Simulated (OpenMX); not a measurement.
# SnSe (Fm-3m) in OpenMX: further runs

One crystal, SnSe, is run at these levels: PBE; tasks: single point.

All numbers are computed with OpenMX 3.8.5; they aren't measurements. Logs are shortened: lines on timing, memory, paths and dates and some standing lists are left out, and cuts for length are marked.

## (1) The undisturbed crystal

The structure is cubic, space group Fm-3m (No. 225). The conventional cell has a = 6.020 Å, b = 6.020 Å, c = 6.020 Å, α = 90.00°, β = 90.00°, γ = 90.00°. Sn (site symmetry m-3m) is surrounded by 6 Se at 3.01 Å. Se (site symmetry m-3m) is surrounded by 6 Sn at 3.01 Å.

Measurements of this composition are mostly on another form, of space group No. 62.

## (2) Single point, PBE (atom 2 moved by [0.0, 0.0354, 0.0354] A)

SnSe.dat

```
System.CurrrentDirectory             ./
System.Name                          SnSe
DATA.PATH                            ./DFT_DATA13
level.of.stdout                      1
level.of.fileout                     0
Species.Number                       2
<Definition.of.Atomic.Species
  Sn  Sn7.0-s3p2d2           Sn_PBE13
  Se  Se7.0-s3p2d2           Se_PBE13
Definition.of.Atomic.Species>

Atoms.Number                         2
Atoms.SpeciesAndCoordinates.Unit     FRAC
<Atoms.SpeciesAndCoordinates
    1  Sn    0.0000000000    0.0000000000    0.0000000000   7.000  7.000
    2  Se    0.5117459598    0.5000000000    0.5000000000   3.000  3.000
Atoms.SpeciesAndCoordinates>

Atoms.UnitVectors.Unit               Ang
<Atoms.UnitVectors
     0.0000000000    3.0100000000    3.0100000000
     3.0100000000    0.0000000000    3.0100000000
     3.0100000000    3.0100000000    0.0000000000
Atoms.UnitVectors>

scf.XcType                           GGA-PBE
scf.SpinPolarization                 off
scf.ElectronicTemperature            580.226
scf.energycutoff                     700.0
scf.maxIter                          100
scf.EigenvalueSolver                 band
scf.Kgrid                            7 7 7
scf.Mixing.Type                      rmm-diisk
scf.Init.Mixing.Weight               0.05
scf.Min.Mixing.Weight                0.001
scf.Max.Mixing.Weight                0.3
scf.Mixing.History                   25
scf.Mixing.StartPulay                8
scf.criterion                        1.0e-8
MD.Type                              nomd
scf.fixed.grid                       0.000000000000 0.000000000000 0.000000000000
```

Potentials or basis: OpenMX 2013 PBE set, Sn7.0-s3p2d2, Se7.0-s3p2d2, grid cutoff 700 Ry.

The run is started by

```console
openmx SnSe.dat -nt 1 > SnSe.std
```

SnSe.out:

```text
Required cutoff energy (Ryd) for 3D-grids = 700.0000
      Used cutoff energy (Ryd) for 3D-grids = 717.4744, 717.4744, 717.4744
  Num. of grids of a-, b-, and c-axes = 56, 56, 56

  Num.Grid1.    56
  Num.Grid2.    56
  Num.Grid3.    56

  Cell_Volume =    368.066244339793 (Bohr^3)
  GridVol     =      0.002095858261 (Bohr^3)
  Cell vectors (bohr) of the grid cell (gtv)
    gtv_a =  0.000000000000,  0.101572771886,  0.101572771886
    gtv_b =  0.101572771886,  0.000000000000,  0.101572771886
    gtv_c =  0.101572771886,  0.101572771886,  0.000000000000
    |gtv_a| =  0.143645591569
    |gtv_b| =  0.143645591569
    |gtv_c| =  0.143645591569

***********************************************************

***********************************************************
                  SCF history at MD= 1
***********************************************************

   SCF=   1  NormRD=  1.000000000000  Uele= -12.787090544819
   SCF=   2  NormRD=  0.783377648898  Uele= -12.812482158075
   SCF=   3  NormRD=  0.579134779446  Uele= -12.864015367764
   SCF=   4  NormRD=  0.272173593671  Uele= -12.952053822974
   SCF=   5  NormRD=  0.160219726906  Uele= -12.996347803582
   SCF=   6  NormRD=  0.109620996599  Uele= -13.017541071389
   SCF=   7  NormRD=  0.077225007912  Uele= -13.028552362613
   SCF=   8  NormRD=  0.054537271149  Uele= -13.034639863447
   SCF=   9  NormRD=  0.004476035437  Uele= -13.043124936570
   SCF=  10  NormRD=  0.000680815128  Uele= -13.043070816721
   SCF=  11  NormRD=  0.000102198968  Uele= -13.042856606169
   SCF=  12  NormRD=  0.000023094235  Uele= -13.042827077933
   SCF=  13  NormRD=  0.000004206461  Uele= -13.042825160901
   SCF=  14  NormRD=  0.000001164730  Uele= -13.042824397158
   SCF=  15  NormRD=  0.000000012654  Uele= -13.042824316930
   SCF=  16  NormRD=  0.000000000830  Uele= -13.042824324087

***********************************************************
        Total energy (Hartree) at MD = 1
***********************************************************

  Uele.        -13.042824324087

  Ukin.         54.036370714891
  UH0.        -816.927844820030
  UH1.           0.006862179292
  Una.         -42.279999309345
  Unl.          -9.869465060409
  Uxc0.         -7.695119246569
  Uxc1.         -7.695119246569
  Ucore.       749.360318746554
  Uhub.          0.000000000000
  Ucs.           0.000000000000
  Uzs.           0.000000000000
  Uzo.           0.000000000000
  Uef.           0.000000000000
  UvdW           0.000000000000
  Utot.        -81.063996042187

  Note:
[... 19 lines left out ...]
  (see also PRB 72, 045121(2005) for the energy contributions)

  Chemical potential (Hartree)      -0.141375744420

***********************************************************
           Eigenvalues (Hartree) of SCF KS-eq.
***********************************************************

   Chemical Potential (Hatree) =  -0.14137574441975
   Number of States            =  20.00000000000010
   Eigenvalues
              Up-spin           Down-spin

   kloop=0
   k1=  -0.42857 k2=  -0.42857 k3=  -0.42857

    1   -0.94592028828993  -0.94592028828993
    2   -0.94591919528736  -0.94591919528736
    3   -0.94537131906616  -0.94537131906616
    4   -0.94509133632048  -0.94509133632048
    5   -0.94508826403085  -0.94508826403085
    6   -0.63023716701870  -0.63023716701870
[... 8 lines left out ...]
   15    0.15560771648667   0.15560771648667
   16    0.20810237088568   0.20810237088568
   [... 22 higher levels ...]

   kloop=1
   k1=  -0.42857 k2=  -0.42857 k3=  -0.28571

    1   -0.94607817429505  -0.94607817429505
    2   -0.94579256175380  -0.94579256175380
    3   -0.94543416960274  -0.94543416960274
    4   -0.94519665341138  -0.94519665341138
    5   -0.94510172362201  -0.94510172362201
    6   -0.63071825138702  -0.63071825138702
[... 8 lines left out ...]
   15    0.11156221070371   0.11156221070371
   16    0.21366272058306   0.21366272058306
   [... 22 higher levels ...]

   [... 169 further k-points ...]

   kloop=171
   k1=   0.00000 k2=  -0.00000 k3=   0.00000

    1   -0.94572970500660  -0.94572970500660
    2   -0.94572901621604  -0.94572901621604
    3   -0.94563466196874  -0.94563466196874
    4   -0.94563016274859  -0.94563016274859
    5   -0.94555001951430  -0.94555001951430
    6   -0.66253018703490  -0.66253018703490
[... 8 lines left out ...]
   15    0.06498896001632   0.06498896001632
   16    0.06507339686412   0.06507339686412
   [... 22 higher levels ...]

***********************************************************
                   Mulliken populations
***********************************************************

  Total spin moment (muB)   0.000000000

                    Up spin      Down spin     Sum           Diff
      1   Sn      6.790864708  6.790864708  13.581729416   0.000000000
      2   Se      3.209135292  3.209135292   6.418270584   0.000000000

 Sum of MulP: up   =    10.00000 down          =    10.00000
              total=    20.00000 ideal(neutral)=    20.00000

  Decomposed Mulliken populations

    1   Sn          Up spin      Down spin     Sum           Diff
            multiple
  s           0    0.875285291  0.875285291   1.750570581   0.000000000
   sum over m      0.875285291  0.875285291   1.750570581   0.000000000
  s           1    0.024811790  0.024811790   0.049623581   0.000000000
   sum over m      0.024811790  0.024811790   0.049623581   0.000000000
  s           2   -0.001218891 -0.001218891  -0.002437782   0.000000000
   sum over m     -0.001218891 -0.001218891  -0.002437782   0.000000000
   sum over m+mul  0.898878190  0.898878190   1.797756380   0.000000000
  px          0    0.236158754  0.236158754   0.472317508   0.000000000
  py          0    0.236330141  0.236330141   0.472660282   0.000000000
  pz          0    0.236330160  0.236330160   0.472660320   0.000000000
   sum over m      0.708819055  0.708819055   1.417638110   0.000000000
  px          1   -0.013912617 -0.013912617  -0.027825234   0.000000000
  py          1   -0.013853943 -0.013853943  -0.027707887   0.000000000
  pz          1   -0.013853949 -0.013853949  -0.027707898   0.000000000
   sum over m     -0.041620509 -0.041620509  -0.083241018   0.000000000
   sum over m+mul  0.667198546  0.667198546   1.334397092   0.000000000
  d3z^2-r^2   0    0.999440493  0.999440493   1.998880987   0.000000000
  dx^2-y^2    0    0.999443259  0.999443259   1.998886518   0.000000000
  dxy         0    0.999803317  0.999803317   1.999606635   0.000000000
  dxz         0    0.999803317  0.999803317   1.999606635   0.000000000
  dyz         0    0.999802002  0.999802002   1.999604004   0.000000000
   sum over m      4.998292389  4.998292389   9.996584779   0.000000000
  d3z^2-r^2   1    0.064028973  0.064028973   0.128057947   0.000000000
  dx^2-y^2    1    0.064113672  0.064113672   0.128227344   0.000000000
  dxy         1    0.032784713  0.032784713   0.065569426   0.000000000
  dxz         1    0.032784714  0.032784714   0.065569429   0.000000000
  dyz         1    0.032783510  0.032783510   0.065567020   0.000000000
   sum over m      0.226495583  0.226495583   0.452991165   0.000000000
   sum over m+mul  5.224787972  5.224787972  10.449575944   0.000000000

    2   Se          Up spin      Down spin     Sum           Diff
            multiple
  s           0    0.967440859  0.967440859   1.934881718   0.000000000
   sum over m      0.967440859  0.967440859   1.934881718   0.000000000
  s           1    0.020538995  0.020538995   0.041077990   0.000000000
   sum over m      0.020538995  0.020538995   0.041077990   0.000000000
  s           2    0.002414300  0.002414300   0.004828600   0.000000000
   sum over m      0.002414300  0.002414300   0.004828600   0.000000000
   sum over m+mul  0.990394154  0.990394154   1.980788308   0.000000000
  px          0    0.703187421  0.703187421   1.406374841   0.000000000
  py          0    0.703043630  0.703043630   1.406087260   0.000000000
  pz          0    0.703043585  0.703043585   1.406087171   0.000000000
   sum over m      2.109274636  2.109274636   4.218549272   0.000000000
  px          1    0.004760504  0.004760504   0.009521008   0.000000000
  py          1    0.004771459  0.004771459   0.009542918   0.000000000
  pz          1    0.004771448  0.004771448   0.009542896   0.000000000
   sum over m      0.014303411  0.014303411   0.028606822   0.000000000
   sum over m+mul  2.123578047  2.123578047   4.247156095   0.000000000
  d3z^2-r^2   0    0.036632055  0.036632055   0.073264111   0.000000000
  dx^2-y^2    0    0.036647722  0.036647722   0.073295445   0.000000000
  dxy         0    0.007099027  0.007099027   0.014198054   0.000000000
  dxz         0    0.007099027  0.007099027   0.014198054   0.000000000
  dyz         0    0.007107754  0.007107754   0.014215508   0.000000000
   sum over m      0.094585586  0.094585586   0.189171171   0.000000000
  d3z^2-r^2   1    0.002477897  0.002477897   0.004955793   0.000000000
  dx^2-y^2    1    0.002476173  0.002476173   0.004952346   0.000000000
  dxy         1   -0.001459781 -0.001459781  -0.002919561   0.000000000
  dxz         1   -0.001459783 -0.001459783  -0.002919566   0.000000000
  dyz         1   -0.001457001 -0.001457001  -0.002914002   0.000000000
   sum over m      0.000577505  0.000577505   0.001155010   0.000000000
   sum over m+mul  0.095163091  0.095163091   0.190326181   0.000000000

***********************************************************
       xyz-coordinates (Ang) and forces (Hartree/Bohr)
***********************************************************

<coordinates.forces
  2
    1    Sn     0.00000   0.00000   0.00000  -0.000006436344  0.000279176460  0.000279180140
    2    Se     3.01000   3.04536   3.04536   0.000006425452 -0.000273779268 -0.000273783073
coordinates.forces>

***********************************************************
       Fractional coordinates of the final structure
***********************************************************

     1     Sn     0.00000000000000   0.00000000000000   0.00000000000000
     2     Se     0.51174595980000   0.50000000000000   0.50000000000000
```

It took 82 s on 1 thread of Arm Neoverse V1, shared host; peak memory 1.3 GiB.

What came out:

```yaml
Free_energy: -2205.8638 eV
Largest_force: 0.020 eV/Å
Band_gap_on_the_k_mesh: 0.79 eV, direct
Mulliken_charges: Sn +0.42; Se -0.42 e
```

Forces in eV/Å, atoms in the order of the input:
```
Sn   0.000  0.014  0.014
Se   0.000 -0.014 -0.014
```

Caveat: Mulliken charges move with the basis; spin-orbit coupling is left out, which moves the levels of the heavy elements; an odd mesh through Γ misses points on the zone boundary, where band edges often lie; the basis of atomic orbitals isn't converged, which shifts pressures, moduli and gaps.

## (3) Single point, PBE (atom 2 moved by [0.0, -0.0354, -0.0354] A)

SnSe.dat: that of step 2 with these lines changed.

```diff
@@ -15,3 +15,3 @@
     1  Sn    0.0000000000    0.0000000000    0.0000000000   7.000  7.000
-    2  Se    0.5117459598    0.5000000000    0.5000000000   3.000  3.000
+    2  Se    0.4882540402    0.5000000000    0.5000000000   3.000  3.000
 Atoms.SpeciesAndCoordinates>
```

Potentials or basis: OpenMX 2013 PBE set, Sn7.0-s3p2d2, Se7.0-s3p2d2, grid cutoff 700 Ry.

The run is started by

```console
openmx SnSe.dat -nt 1 > SnSe.std
```

Run time: 82 s. Hardware: 1 thread of Arm Neoverse V1, shared host; peak memory 1.3 GiB.

Results (log left out):

- Free energy: -2205.8638 eV
- Largest force: 0.020 eV/Å
- Band gap on the k mesh: 0.79 eV, direct
- Mulliken charges: Sn +0.42; Se -0.42 e

Forces in eV/Å, atoms in the order of the input:
```
Sn   0.000 -0.014 -0.014
Se   0.000  0.014  0.014
```

Levels at points of the mesh, in eV from the valence-band top:
```tsv
k point	band 8	band 9	band 10	band 11	band 12	band 13
(0.00, 0.00, 0.00)	-2.08	-2.08	-2.08	4.42	4.43	4.45
```

Caveat: Mulliken charges move with the basis; spin-orbit coupling is left out, which moves the levels of the heavy elements; an odd mesh through Γ misses points on the zone boundary, where band edges often lie; the basis of atomic orbitals isn't converged, which shifts pressures, moduli and gaps.
